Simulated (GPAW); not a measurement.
# TiTe2 (P-3m1) in GPAW: a series of runs

The runs below take TiTe2 through relaxation of cell and atoms, single point, with PBEsol, PBE.

All numbers are computed with GPAW 26.7.0; they aren't measurements. Logs are shortened: lines on timing, memory, paths and dates and some standing lists are left out, and cuts for length are marked. The log counts tension as positive stress, the text compression.

## (1) Starting point

It takes space group P-3m1 (No. 164, trigonal). Conventional cell: a = 3.777 Å, b = 3.777 Å, c = 6.498 Å, α = 90.00°, β = 90.00°, γ = 120.00°. Te (site symmetry 3m) has 3 Ti at 2.77 Å as nearest neighbours. Ti (site symmetry -3m) has 6 Te at 2.77 Å as nearest neighbours.

## (2) Relaxation of cell and atoms, PBEsol, target pressure 30 GPa, at which the enthalpy is minimised

run.py reads:

```python
from ase import Atoms
from ase.filters import FrechetCellFilter
from ase.io import write
from ase.optimize import BFGS
from ase.units import GPa
from gpaw import GPAW, PW, setup_paths

setup_paths.insert(0, '.')

atoms = Atoms(['Te', 'Te', 'Ti'],
              cell=[[3.777, 0.0, 0.0],
                    [-1.8885, 3.2709779501, 0.0],
                    [0.0, 0.0, 6.498]],
              scaled_positions=[[0.3333333333, 0.6666666667, 0.7372],
                                [0.6666666667, 0.3333333333, 0.2628],
                                [0.0, 0.0, 0.0]],
              pbc=True)

calc = GPAW(mode=PW(600),
            xc='PBEsol',
            kpts={'size': (6, 6, 3), 'gamma': True},
            occupations={'name': 'fermi-dirac', 'width': 0.05},
            nbands=24,
            convergence={'density': 1e-05, 'forces': 0.0001},
            maxiter=150,
            txt='gpaw.txt')
atoms.calc = calc
opt = BFGS(FrechetCellFilter(atoms, scalar_pressure=30 * GPa), trajectory='relax.traj', logfile='-')
done = opt.run(fmax=0.02, steps=60)
calc.write('gs.gpw')
write('result.traj', atoms)
print('Converged:', done)
print('Cell:', atoms.cell.cellpar().round(4))
print('Volume:', round(atoms.get_volume(), 4))
print(atoms.get_scaled_positions().round(5))
```

Potentials or basis: PAW data sets generated in the run's folder for this functional, pw.

Launch:

```
$ gpaw-setup -f PBEsol Te Ti
$ OMP_NUM_THREADS=1 python run.py
```

gpaw.txt:

```text
__  _  _
 | _ |_)|_||  |
 |__||  | ||/\| - 26.7.0

Input parameters:
  mode=PW(ecut=600.0),
  convergence={'density': 1e-05, 'forces': 0.0001},
  kpts=MonkhorstPack(size=(6, 6, 3), gamma=True),
  maxiter=150,
  nbands=24,
  occupations=Occupations(name='fermi-dirac', width=0.05),
  xc=XC(name='PBEsol')

Diagonalizing LCAO Hamiltonian
Converting LCAO to pw mode

        Te

            Te

       Ti

Atoms  # Å, Bohr magnetons
|   | symbol |         x |        y |        z |    initial magnetic moments |
|---|--------|-----------|----------|----------|-----------------------------|
| 0 |     Te | -0.000000 | 2.180652 | 4.790326 | ( 0.0000,  0.0000,  0.0000) |
| 1 |     Te |  1.888500 | 1.090326 | 1.707674 | ( 0.0000,  0.0000,  0.0000) |
| 2 |     Ti |  0.000000 | 0.000000 | 0.000000 | ( 0.0000,  0.0000,  0.0000) |

Unit cell  # Å
| periodic |         x |        y |        z |  lengths |     angles |
|----------|-----------|----------|----------|----------|------------|
|      yes |  3.777000 | 0.000000 | 0.000000 | 3.777000 |  90.000000 |
|      yes | -1.888500 | 3.270978 | 0.000000 | 3.777000 |  90.000000 |
|      yes |  0.000000 | 0.000000 | 6.498000 | 6.498000 | 120.000000 |

Number of symmetries: 12
Symmetry operations  # r_c * U_cc + t_c -> r_c
|    | kind |            matrix            |
|----|------|------------------------------|
|  0 |  σ   |  1, 1, 0,  0,-1, 0,  0, 0, 1 |
|  1 |  S6  |  1, 1, 0, -1, 0, 0,  0, 0,-1 |
|  2 |  E   |  1, 0, 0,  0, 1, 0,  0, 0, 1 |
|  3 |  C2  |  1, 0, 0, -1,-1, 0,  0, 0,-1 |
|  4 |  C2  |  0, 1, 0,  1, 0, 0,  0, 0,-1 |
|  5 |  C3  |  0, 1, 0, -1,-1, 0,  0, 0, 1 |
|  6 |  S6  |  0,-1, 0,  1, 1, 0,  0, 0,-1 |
|  7 |  σ   |  0,-1, 0, -1, 0, 0,  0, 0, 1 |
|  8 |  σ   | -1, 0, 0,  1, 1, 0,  0, 0, 1 |
|  9 |  i   | -1, 0, 0,  0,-1, 0,  0, 0,-1 |
| 10 |  C3  | -1,-1, 0,  1, 0, 0,  0, 0, 1 |
| 11 |  C2  | -1,-1, 0,  0, 1, 0,  0, 0,-1 |
[... 167 lines left out ...]
Fermi level: 6.506
Eigenvalues  # (at kpt = [0.000, 0.000, 0.000])
| band index |      eig [eV] | occ [0-2] |
|------------|---------------|-----------|
|          0 |       -50.692 |     2.000 |
|          1 |       -27.056 |     2.000 |
|          2 |       -27.056 |     2.000 |
|          3 |       -27.032 |     2.000 |
|          4 |        -5.896 |     2.000 |
|          5 |        -4.389 |     2.000 |
[... 9 lines left out ...]
|         15 |         9.603 |     0.000 |
|         16 |         9.603 |     0.000 |
|        ... |               |           |
|         23 |        16.995 |     0.000 |

No gap
No difference between direct/indirect transitions

Stress tensor  # eV/Ang^3
|         x |         y |        z |
|-----------|-----------|----------|
|  0.017005 | -0.000000 | 0.000000 |
| -0.000000 |  0.017005 | 0.000000 |
|  0.000000 |  0.000000 | 0.017382 |

Forces  # eV/Ang
|        x |        y |        z |
|----------|----------|----------|
|  0.00000 | -0.00000 |  0.19234 |  # Te   0
| -0.00000 |  0.00000 | -0.19234 |  # Te   1
|  0.00000 |  0.00000 |  0.00000 |  # Ti   2

Interpolating wave functions to new cell

        Te

            Te

       Ti

Atoms  # Å, Bohr magnetons
|   | symbol |         x |        y |         z |    initial magnetic moments |
|---|--------|-----------|----------|-----------|-----------------------------|
| 0 |     Te | -0.000000 | 2.124628 |  4.669709 | ( 0.0000,  0.0000,  0.0000) |
| 1 |     Te |  1.839982 | 1.062314 |  1.661045 | ( 0.0000,  0.0000,  0.0000) |
| 2 |     Ti |  0.000000 | 0.000000 | -0.000000 | ( 0.0000,  0.0000,  0.0000) |

Unit cell  # Å
| periodic |         x |         y |         z |  lengths |     angles |
|----------|-----------|-----------|-----------|----------|------------|
|      yes |  3.679964 |  0.000000 | -0.000000 | 3.679964 |  90.000000 |
|      yes | -1.839982 |  3.186942 | -0.000000 | 3.679964 |  90.000000 |
|      yes | -0.000000 | -0.000000 |  6.330754 | 6.330754 | 120.000000 |
[... 143 lines left out ...]
convergence criteria:
- Maximum integral of absolute [dens]ity change: 1e-05 electrons / valence electron
- Maximum change in the atomic [forces] across last 2 cycles: 0.0001 eV/Ang OR
Maximum error relative to the maximum force is below inf
- Maximum [total energy] change in last 3 cyles: 0.0005 eV / valence electron
- Maximum integral of absolute [eigenst]ate change: 4e-08 eV^2 / valence electron
maximum number of iterations: 150

SCF iterations
|iter     | |      energy | eigst |  dens |force |
|---------|-|-------------|-------|-------|------|
|iter:   1| |  -16.963687 | -0.27 |       |      |
|iter:   2| |  -16.889704 | -2.31 | -1.23 |      |
|iter:   3| |  -16.628791 | -2.14 | -1.26 |      |
|iter:   4| |  -16.498027 | -2.20 | -1.48 |      |
|iter:   5| |  -16.485620 | -3.35 | -2.08 |      |
|iter:   6| |  -16.484290 | -4.10 | -2.44 |      |
|iter:   7| |  -16.484229c| -4.84 | -2.82 |      |
|iter:   8| |  -16.484232c| -6.52 | -3.68 |      |
|iter:   9| |  -16.484232c| -7.53c| -4.08 |      |
|iter:  10| |  -16.484232c| -8.17c| -5.10c|      |
|iter:  11| |  -16.484232c| -9.02c| -6.00c|-3.84 |
|iter:  12| |  -16.484232c| -9.49c| -6.49c|-4.73c|

Converged in 12 steps
Energy contributions relative to reference atoms: (reference = -392621.564804)

Energy contributions:
  Kinetic:          32.075673
  Coulomb:         -30.385511
  Zero:              0.247494
  External:          0.000000
  Xc:              -18.418166
  Entropy:          -0.007445
  Spinorbit:         0.000000
  ----------------------------
  Free energy:     -16.487954
  Extrapolated:    -16.484232

dipole moment: (-5.862816, -10.154695, -20.171962)  # |e|*Ang

Fermi level: 7.430
Eigenvalues  # (at kpt = [0.000, 0.000, 0.000])
| band index |      eig [eV] | occ [0-2] |
|------------|---------------|-----------|
|          0 |       -49.552 |     2.000 |
|          1 |       -25.936 |     2.000 |
|          2 |       -25.936 |     2.000 |
|          3 |       -25.936 |     2.000 |
|          4 |        -5.422 |     2.000 |
|          5 |        -3.666 |     2.000 |
[... 9 lines left out ...]
|         15 |        10.894 |     0.000 |
|         16 |        10.894 |     0.000 |
|        ... |               |           |
|         23 |        18.267 |     0.000 |
[... 182 lines left out ...]
convergence criteria:
- Maximum integral of absolute [dens]ity change: 1e-05 electrons / valence electron
- Maximum change in the atomic [forces] across last 2 cycles: 0.0001 eV/Ang OR
Maximum error relative to the maximum force is below inf
- Maximum [total energy] change in last 3 cyles: 0.0005 eV / valence electron
- Maximum integral of absolute [eigenst]ate change: 4e-08 eV^2 / valence electron
maximum number of iterations: 150

SCF iterations
|iter     | |      energy | eigst |  dens |force |
|---------|-|-------------|-------|-------|------|
|iter:   1| |  -19.445760 | +0.50 |       |      |
|iter:   2| |  -18.425091 | -1.79 | -0.81 |      |
|iter:   3| |  -16.108500 | -1.27 | -0.86 |      |
|iter:   4| |  -15.553308 | -1.88 | -1.22 |      |
|iter:   5| |  -15.486701 | -2.45 | -1.59 |      |
|iter:   6| |  -15.482198 | -3.10 | -2.05 |      |
|iter:   7| |  -15.481288c| -4.25 | -2.39 |      |
|iter:   8| |  -15.481085c| -4.89 | -2.84 |      |
|iter:   9| |  -15.481095c| -6.68 | -3.57 |      |
|iter:  10| |  -15.481094c| -7.56c| -4.21 |      |
|iter:  11| |  -15.481094c| -8.66c| -5.44c|      |
|iter:  12| |  -15.481094c| -9.21c| -6.03c|-3.88 |
|iter:  13| |  -15.481094c| -9.71c| -6.59c|-5.73c|

Converged in 13 steps
Energy contributions relative to reference atoms: (reference = -392621.564804)

Energy contributions:
  Kinetic:          70.067603
  Coulomb:         -59.961555
  Zero:              0.108761
  External:          0.000000
  Xc:              -25.692349
  Entropy:          -0.007108
  Spinorbit:         0.000000
  ----------------------------
  Free energy:     -15.484649
  Extrapolated:    -15.481094

dipole moment: (-5.464296, -9.464439, -18.820196)  # |e|*Ang

Fermi level: 10.091
Eigenvalues  # (at kpt = [0.000, 0.000, 0.000])
| band index |      eig [eV] | occ [0-2] |
|------------|---------------|-----------|
|          0 |       -46.326 |     2.000 |
|          1 |       -22.863 |     2.000 |
|          2 |       -22.760 |     2.000 |
|          3 |       -22.760 |     2.000 |
|          4 |        -4.060 |     2.000 |
|          5 |        -1.536 |     2.000 |
[... 9 lines left out ...]
|         15 |        14.461 |     0.000 |
|         16 |        14.461 |     0.000 |
|        ... |               |           |
|         23 |        21.161 |     0.000 |
[... 1213 lines left out ...]
|        ... |               |           |
|          2 |       -21.060 |     2.000 |
|          3 |       -21.060 |     2.000 |
|          4 |        -3.697 |     2.000 |
|          5 |        -0.281 |     2.000 |
|          6 |         4.085 |     2.000 |
|          7 |        10.268 |     2.000 |
[... 8 lines left out ...]
|         16 |        15.247 |     0.000 |
|         17 |        17.574 |     0.000 |
|        ... |               |           |
|         23 |        22.655 |     0.000 |

No gap
No difference between direct/indirect transitions

Stress tensor  # eV/Ang^3
|         x |         y |         z |
|-----------|-----------|-----------|
| -0.179716 |  0.000000 |  0.000000 |
|  0.000000 | -0.179716 |  0.000000 |
|  0.000000 |  0.000000 | -0.197341 |

Forces  # eV/Ang
|        x |       y |        z |
|----------|---------|----------|
| -0.00000 | 0.00000 |  0.04634 |  # Te   0
|  0.00000 | 0.00000 | -0.04634 |  # Te   1
|  0.00000 | 0.00000 |  0.00000 |  # Ti   2

Interpolating wave functions to new cell

         Te

            Te

       Ti

Atoms  # Å, Bohr magnetons
|   | symbol |         x |        y |         z |    initial magnetic moments |
|---|--------|-----------|----------|-----------|-----------------------------|
| 0 |     Te | -0.000000 | 1.911100 |  4.109160 | ( 0.0000,  0.0000,  0.0000) |
| 1 |     Te |  1.655061 | 0.955550 |  1.749092 | ( 0.0000,  0.0000,  0.0000) |
| 2 |     Ti | -0.000000 | 0.000000 | -0.000000 | ( 0.0000,  0.0000,  0.0000) |

Unit cell  # Å
| periodic |         x |         y |         z |  lengths |     angles |
|----------|-----------|-----------|-----------|----------|------------|
|      yes |  3.310123 |  0.000000 | -0.000000 | 3.310123 |  90.000000 |
|      yes | -1.655061 |  2.866651 | -0.000000 | 3.310123 |  90.000000 |
|      yes | -0.000000 | -0.000000 |  5.858252 | 5.858252 | 120.000000 |

Number of symmetries: 12
Symmetry operations  # r_c * U_cc + t_c -> r_c
|    | kind |            matrix            |
|----|------|------------------------------|
|  0 |  σ   |  1, 1, 0,  0,-1, 0,  0, 0, 1 |
|  1 |  S6  |  1, 1, 0, -1, 0, 0,  0, 0,-1 |
|  2 |  E   |  1, 0, 0,  0, 1, 0,  0, 0, 1 |
|  3 |  C2  |  1, 0, 0, -1,-1, 0,  0, 0,-1 |
|  4 |  C2  |  0, 1, 0,  1, 0, 0,  0, 0,-1 |
|  5 |  C3  |  0, 1, 0, -1,-1, 0,  0, 0, 1 |
|  6 |  S6  |  0,-1, 0,  1, 1, 0,  0, 0,-1 |
|  7 |  σ   |  0,-1, 0, -1, 0, 0,  0, 0, 1 |
|  8 |  σ   | -1, 0, 0,  1, 1, 0,  0, 0, 1 |
|  9 |  i   | -1, 0, 0,  0,-1, 0,  0, 0,-1 |
| 10 |  C3  | -1,-1, 0,  1, 0, 0,  0, 0, 1 |
| 11 |  C2  | -1,-1, 0,  0, 1, 0,  0, 0,-1 |
[... 666 lines left out ...]
|          6 |         4.092 |     2.000 |
|          7 |        10.426 |     2.000 |
[... 8 lines left out ...]
|         16 |        15.400 |     0.000 |
|         17 |        17.837 |     0.000 |
|        ... |               |           |
|         23 |        22.719 |     0.000 |

No gap
No difference between direct/indirect transitions

Stress tensor  # eV/Ang^3
|         x |         y |         z |
|-----------|-----------|-----------|
| -0.187244 |  0.000000 |  0.000000 |
|  0.000000 | -0.187244 | -0.000000 |
|  0.000000 | -0.000000 | -0.187143 |

Forces  # eV/Ang
|        x |        y |        z |
|----------|----------|----------|
|  0.00000 | -0.00000 |  0.00205 |  # Te   0
| -0.00000 |  0.00000 | -0.00205 |  # Te   1
|  0.00000 |  0.00000 |  0.00000 |  # Ti   2

# Writing to gs.gpw (mode='')
```

Wall time 2.6 min (1 thread of Arm Neoverse V2, shared host); peak memory 0.25 GiB.

Results:

- Free energy: -15.1195 eV
- Relaxed volume: 18.52 Å³/atom
- Relaxed cell: a = 3.305 Å, b = 3.305 Å, c = 5.872 Å, α = 90.00°, β = 90.00°, γ = 120.00°
- Space group after relaxing (to 0.05 Å): P-3m1 (No. 164)
- Energy change on relaxing (the enthalpy is what falls): +457.2 meV/atom
- Ionic steps: 11
- Pressure after relaxing: 30.0 GPa
- Band gap on the k mesh: none (metal or under the smearing width)

Forces on the atoms (eV/Å):
```
Te   0.000  0.000  0.002
Te   0.000  0.000 -0.002
Ti   0.000  0.000  0.000
```

Step by step:
```csv
step,energy change (eV),largest force (eV/Å),pressure (GPa),volume (Å³)
1,0.0000,0.1923,-2.74,80.28
2,0.0015,0.5354,2.83,74.25
3,1.0046,2.6120,25.70,60.85
4,1.3909,2.6251,32.62,57.61
5,1.7228,1.3932,37.78,54.33
6,1.5892,0.1877,34.27,54.54
7,1.3479,0.0046,29.80,55.72
8,1.3493,0.0463,29.73,55.70
9,1.3646,0.1151,29.73,55.59
10,1.3697,0.0490,29.89,55.56
11,1.3715,0.0021,29.99,55.55
```

Final structure:
```yaml
crystal:
  lattice:
    - [3.30499, 0.00000, 0.00000]
    - [-1.65249, 2.86221, 0.00000]
    - [0.00000, 0.00000, 5.87214]
  atoms:
    - { symbol: Te, position: [0.33333, 0.66667, 0.70229] }
    - { symbol: Te, position: [0.66667, 0.33333, 0.29771] }
    - { symbol: Ti, position: [0.00000, 0.00000, 0.00000] }
```

Levels at points of the mesh, in eV from the Fermi level:
| k point | band 8 | band 9 | band 10 | band 11 | band 12 | band 13 | band 14 | band 15 | band 16 | band 17 |
| --- | --- | --- | --- | --- | --- | --- | --- | --- | --- | --- |
| (0.00, 0.00, 0.00) | -1.40 | -1.40 | -0.48 | 0.71 | 0.71 | 1.74 | 2.60 | 2.60 | 3.57 | 3.57 |
| (0.50, 0.50, 0.00) | -5.63 | -3.77 | -3.25 | -1.68 | -1.66 | -0.41 | 2.14 | 2.18 | 3.37 | 4.84 |

Caveat: the real-space grid changes only in steps as the cell moves; the volume moved by over 15 % at a fixed basis, so the end points are rough; this functional lacks dispersion, which binds the layers, so the pressure and a relaxed spacing across them are unreliable.

## (3) Single point, PBE

run.py reads:

```python
from ase.dft.bandgap import bandgap
from ase.io import read, write
from ase.units import GPa
from gpaw import GPAW, PW

atoms = read('TiTe2.xyz')

calc = GPAW(mode=PW(500),
            xc='PBE',
            kpts={'size': (7, 7, 4), 'gamma': True},
            occupations={'name': 'fermi-dirac', 'width': 0.05},
            nbands=24,
            maxiter=120,
            txt='gpaw.txt')
atoms.calc = calc
energy = atoms.get_potential_energy()
forces = atoms.get_forces()
stress = atoms.get_stress()
calc.write('gs.gpw')
write('result.traj', atoms)
print(f'Energy: {energy:.6f} eV')
print('Forces (eV/A):')
print(forces.round(4))
print('Stress (GPa):', (stress / GPa).round(3))
print('Fermi level:', round(calc.get_fermi_level(), 4), 'eV')
print(f'Gap: {bandgap(calc)[0]:.4f} eV, direct: {bandgap(calc, direct=True)[0]:.4f} eV')
```

TiTe2.xyz reads:

```xyz
3
Lattice="3.7770000000 0.0000000000 0.0000000000 -1.8885000000 3.2709779501 0.0000000000 0.0000000000 0.0000000000 6.4980000000" Properties=species:S:1:pos:R:3 pbc="T T T"
Te    -0.0000000002      2.1806519668      4.7903256000
Te     1.8885000002      1.0903259833      1.7076744000
Ti     0.0000000000      0.0000000000      0.0000000000
```

Potentials or basis: GPAW PAW data sets (gpaw-data 1.2.1), pw.

Launch:

```
$ OMP_NUM_THREADS=1 python run.py
```

Wall time 21 s (1 thread of Arm Neoverse V2, shared host); peak memory 0.17 GiB.

The run converged. Its results:

| Quantity | Value |
| --- | --- |
| Free energy | -15.1655 eV |
| Pressure | 0.6 GPa |
| Largest force | 0.013 eV/Å |
| Band gap on the k mesh | none (metal or under the smearing width) |

Forces on the atoms (eV/Å):
```
Te   0.000  0.000  0.013
Te   0.000  0.000 -0.013
Ti   0.000  0.000  0.000
```

Stress tensor (GPa, compression positive):
```
0.50 0.00 0.00
0.00 0.50 0.00
0.00 0.00 0.81
```

Levels at points of the mesh, in eV from the Fermi level:
```
           k point  band 9  band 10  band 11  band 12  band 13  band 14  band 15  band 16
(0.00, 0.00, 0.00)   -1.66     0.37     0.42     0.42     0.59     1.08     1.08     3.08
(0.00, 0.00, 0.50)   -1.59    -1.59     0.41     0.41     0.77     0.77     1.05     3.51
```

Caveat: the cutoff is short for stress and forces, so pressures can be off by a GPa or more; this functional lacks dispersion, which binds the layers, so the pressure and a relaxed spacing across them are unreliable. Spin-orbit coupling is left out, which matters for the levels of Te.
